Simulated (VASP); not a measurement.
Set up this calculation in VASP 6.6.1, as the native input.

| Item | Value |
| --- | --- |
| Task | electric field gradients |
| Functional | r2SCAN |
| Potentials or basis | VASP PAW PBE potentials, release 64 (Na_pv, Li_sv, H, N) |
| Cutoff | 520 eV |
| k mesh | 8 × 8 × 8 |
| Occupations | fermi-dirac, width 0.02 eV |
| Spin | no spin polarisation |
| Dipole correction | no |
| Further INCAR settings | LREAL = Auto; ALGO = Normal; EDIFF = 1e-08; NBANDS = 36 |

The system is NaLi3H8N4.

```
Na Li H N
1.0
    -2.55842    2.55842    5.84707
     2.55842   -2.55842    5.84707
     2.55842    2.55842   -5.84707
Na Li H N
1 3 8 4
Direct
  0.25000 0.75000 0.50000
  0.00000 0.00000 0.00000
  0.01018 0.51018 0.50000
  0.48982 0.98982 0.50000
  0.52101 0.77585 0.08072
  0.22415 0.30487 0.74516
  0.55971 0.47899 0.25484
  0.69513 0.44029 0.91928
  0.41048 0.05999 0.13457
  0.94001 0.07458 0.35048
  0.72410 0.58952 0.64952
  0.92542 0.27590 0.86543
  0.33766 0.86426 0.00186
  0.13574 0.13760 0.47340
  0.66421 0.66234 0.52660
  0.86240 0.33580 0.99814
```

The cell comes from a database or a generator and needn't be the stable form of this composition.

These files were run (other wordings do the same):

POSCAR

```
NaLi3H8N4
1.0
   -2.5584210000      2.5584210000      5.8470660000
    2.5584210000     -2.5584210000      5.8470660000
    2.5584210000      2.5584210000     -5.8470660000
Na Li H N
1 3 8 4
Direct
    0.2500000000      0.7500000000      0.5000000000
    0.0000000000      0.0000000000      0.0000000000
    0.0101810000      0.5101810000      0.5000000000
    0.4898190000      0.9898190000      0.5000000000
    0.5210110000      0.7758520000      0.0807200000
    0.2241480000      0.3048680000      0.7451590000
    0.5597090000      0.4789890000      0.2548410000
    0.6951320000      0.4402910000      0.9192800000
    0.4104760000      0.0599930000      0.1345720000
    0.9400070000      0.0745790000      0.3504830000
    0.7240960000      0.5895240000      0.6495170000
    0.9254210000      0.2759040000      0.8654280000
    0.3376590000      0.8642620000      0.0018640000
    0.1357380000      0.1376020000      0.4733970000
    0.6642050000      0.6623410000      0.5266030000
    0.8623980000      0.3357950000      0.9981360000
```

INCAR.step1

```
SYSTEM = NaLi3H8N4
PREC = Accurate
ENCUT = 520
ISMEAR = -1
SIGMA = 0.02
LREAL = Auto
LASPH = .TRUE.
NELM = 100
NBANDS = 36
GGA = PE
ALGO = Normal
EDIFF = 1E-4
LWAVE = .TRUE.
LCHARG = .FALSE.
```

INCAR.step2

```
SYSTEM = NaLi3H8N4
PREC = Accurate
ENCUT = 520
EDIFF = 1E-8
ISMEAR = -1
SIGMA = 0.02
LREAL = Auto
LASPH = .TRUE.
NELM = 100
ALGO = Normal
ISIF = 2
LWAVE = .FALSE.
LCHARG = .FALSE.
METAGGA = R2SCAN
LMIXTAU = .TRUE.
LEFG = .TRUE.
NBANDS = 36
ISTART = 1
```

KPOINTS

```
Automatic mesh
0
G
  8 8 8
  0 0 0
```

Potentials or basis: VASP PAW PBE potentials, release 64 (Na_pv, Li_sv, H, N).

Command:

```sh
$ cat potpaw_PBE.64/Na_pv/POTCAR potpaw_PBE.64/Li_sv/POTCAR potpaw_PBE.64/H/POTCAR potpaw_PBE.64/N/POTCAR > POTCAR
$ cp INCAR.step1 INCAR
$ mpirun -np 1 vasp_std > vasp.out
$ cp INCAR.step2 INCAR
$ mpirun -np 1 vasp_std > vasp.out
```

It gave:

* Largest force: 0.242 eV/Å
* Band gap on the k mesh: 3.05 eV, indirect (least direct gap 3.18 eV)

Caveat: the PAW data sets were made with another functional, which shifts forces and pressure a little.

It took 70 min on 1 thread of Intel(R) Xeon(R) Platinum 8559C (Emerald Rapids), with other jobs on the host, peak memory 0.57 GiB.
